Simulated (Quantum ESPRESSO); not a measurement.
Set up this calculation in Quantum ESPRESSO 7.5, as the native input.

| Property | Result |
| --- | --- |
| Task | single point |
| Functional | PBE0 |
| Potentials or basis | SG15 PBE 1.2 |
| Cutoff | 952 eV |
| Density cutoff | 3810 eV |
| k mesh | 6 × 6 × 6 |
| Occupations | fixed |
| Spin | no spin polarisation |
| q mesh for exact exchange | 6 × 6 × 6 |
| Cutoff for exact exchange | 1904.8 eV |
| Mixing beta | 0.5 |
| Most SCF iterations | 120 |
| SCF threshold | 1e-07 Ry |

The system is SnS.

```
Sn S
1.0
     0.00000    2.90000    2.90000
     2.90000    0.00000    2.90000
     2.90000    2.90000    0.00000
Sn S
1 1
Cartesian
  2.9000 2.9000 2.9000
  0.0000 0.0000 0.0000
```

Measurements of this composition are mostly on another form, of space group No. 62.

The input as run:

pw.in

```
&CONTROL
  calculation = 'scf'
  prefix = 'pwscf'
  outdir = './tmp'
  pseudo_dir = './pseudo'
  tprnfor = .true.
  disk_io = 'nowf'
/
&SYSTEM
  ibrav = 0
  nat = 2
  ntyp = 2
  ecutwfc = 70
  nbnd = 14
  input_dft = 'pbe0'
  occupations = 'fixed'
  nqx1 = 6
  nqx2 = 6
  nqx3 = 6
  ecutfock = 140
/
&ELECTRONS
  conv_thr = 1d-07
  electron_maxstep = 120
  mixing_beta = 0.5
  adaptive_thr = .true.
/
ATOMIC_SPECIES
Sn   118.7100 Sn_ONCV_PBE-1.2.upf
S     32.0600 S_ONCV_PBE-1.2.upf
CELL_PARAMETERS angstrom
   0.0000000000    2.9000000000    2.9000000000
   2.9000000000    0.0000000000    2.9000000000
   2.9000000000    2.9000000000    0.0000000000
ATOMIC_POSITIONS crystal
Sn     0.5000000000    0.5000000000    0.5000000000
S      0.0000000000    0.0000000000    0.0000000000
K_POINTS automatic
6 6 6 0 0 0
```

Potentials or basis: SG15 PBE 1.2.

Command:

```console
$ OMP_NUM_THREADS=1 mpirun -n 4 pw.x -nk 4 -in pw.in > pw.out
```

Results of the run:

```
Band gap on the k mesh : 0.66 eV, direct
```

Caveat: spin-orbit coupling is left out, which moves the levels of the heavy elements.

Run time: 10 min on 4 MPI ranks on Arm Neoverse V2, with other jobs on the host, peak memory 5.4 GiB a rank.
